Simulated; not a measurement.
# Tl2S: field gradients at two levels of theory

Cell: a COD entry whose atoms were relaxed with PBE, the cell held.

```cif
data_Tl2S
_symmetry_space_group_name_H-M 'R3:H'
_symmetry_Int_Tables_number 146
_cell_length_a 12.1500
_cell_length_b 12.1500
_cell_length_c 18.1900
_cell_angle_alpha 90.000
_cell_angle_beta 90.000
_cell_angle_gamma 120.000
loop_
_atom_site_label
_atom_site_type_symbol
_atom_site_symmetry_multiplicity
_atom_site_Wyckoff_symbol
_atom_site_fract_x
_atom_site_fract_y
_atom_site_fract_z
Tl1 Tl 9 b 0.4585 0.8674 0.5897
Tl4 Tl 9 b 0.8027 0.5756 0.5695
Tl7 Tl 9 b 0.1412 0.2404 0.5661
Tl10 Tl 9 b 0.5766 0.7737 0.7727
Tl13 Tl 9 b 0.2044 0.0806 0.4175
Tl16 Tl 9 b 0.2014 0.0769 0.7517
S19 S 3 a 0.0000 0.0000 0.0375
S20 S 3 a 0.0000 0.0000 0.3060
S21 S 3 a 0.0000 0.0000 0.6382
S22 S 9 b 0.6685 0.9928 0.3597
S25 S 9 b 0.3329 0.9914 0.6478
```

One atom of each set is listed; the run and its k-mesh use a cell of 27 atoms with edges of 9.27, 9.27, 9.27 Å.

First run. The numbers come from a DFT calculation (PBE, plane waves and PAW, scalar-relativistic, 420 eV cutoff, Γ-centred 3×3×3 k-points, Fermi–Dirac smearing 0.02 eV).

```json
{"site": "Tl1", "V_zz (10²¹ V/m²)": "-12.97", "η": "0.48"}
{"site": "Tl4", "V_zz (10²¹ V/m²)": "-9.39", "η": "0.91"}
{"site": "Tl7", "V_zz (10²¹ V/m²)": "12.04", "η": "0.62"}
{"site": "Tl10", "V_zz (10²¹ V/m²)": "10.53", "η": "0.77"}
{"site": "Tl13", "V_zz (10²¹ V/m²)": "-11.80", "η": "0.72"}
{"site": "Tl16", "V_zz (10²¹ V/m²)": "-12.65", "η": "0.64"}
{"site": "S19", "V_zz (10²¹ V/m²)": "-1.34", "η": "0.00"}
{"site": "S20", "V_zz (10²¹ V/m²)": "-1.38", "η": "0.00"}
{"site": "S21", "V_zz (10²¹ V/m²)": "-0.88", "η": "0.00"}
{"site": "S22", "V_zz (10²¹ V/m²)": "-1.85", "η": "0.41"}
{"site": "S25", "V_zz (10²¹ V/m²)": "-1.47", "η": "0.27"}
```

Second run. The same atoms and settings, except that the gradients are read without the response of the frozen cores to their surroundings (frozen_core: stored), which the first run includes.

Question: What does the second run give?

Answer: 

```
site    V_zz     η  change of V_zz
 Tl1  -12.09  0.45           +0.88
 Tl4   -8.82  0.88           +0.57
 Tl7   11.00  0.63           -1.04
Tl10    9.69  0.80           -0.84
Tl13  -11.10  0.67           +0.70
Tl16  -11.76  0.60           +0.89
 S19   -1.32  0.00           +0.02
 S20   -1.36  0.00           +0.02
 S21   -0.87  0.00           +0.01
 S22   -1.82  0.41           +0.03
 S25   -1.44  0.27           +0.03
```

The largest change of V_zz is on Tl7, from 12.04 to 11.00. In per cent, |V_zz| changes by -9 to -6 on Tl, -2 to -1 on S (all sites that start above 0.5).

Spin–orbit coupling is left out, which by the program's warning shifts gradients at and beside heavy atoms such as Tl by some per cent, and by up to a factor of two. With a gap of 1.0 eV on this mesh, small gradients can still move by 0.1 × 10²¹ V/m² or more as the k-mesh gets denser.

Cost: of two timed runs behind this (inputs of 27 atoms), the shorter took 1.8 min of wall time and the longer 4.5 min, on one thread of Intel Xeon Platinum 8259CL (Skylake/Cascade Lake). Launch command: `dft run input.yaml --threads 1 --pin off --max-ram 3072MiB --backend cpu --events-out ev --progress --plain --runs-dir out`. The hosts were shared with other jobs. The program was a development build.
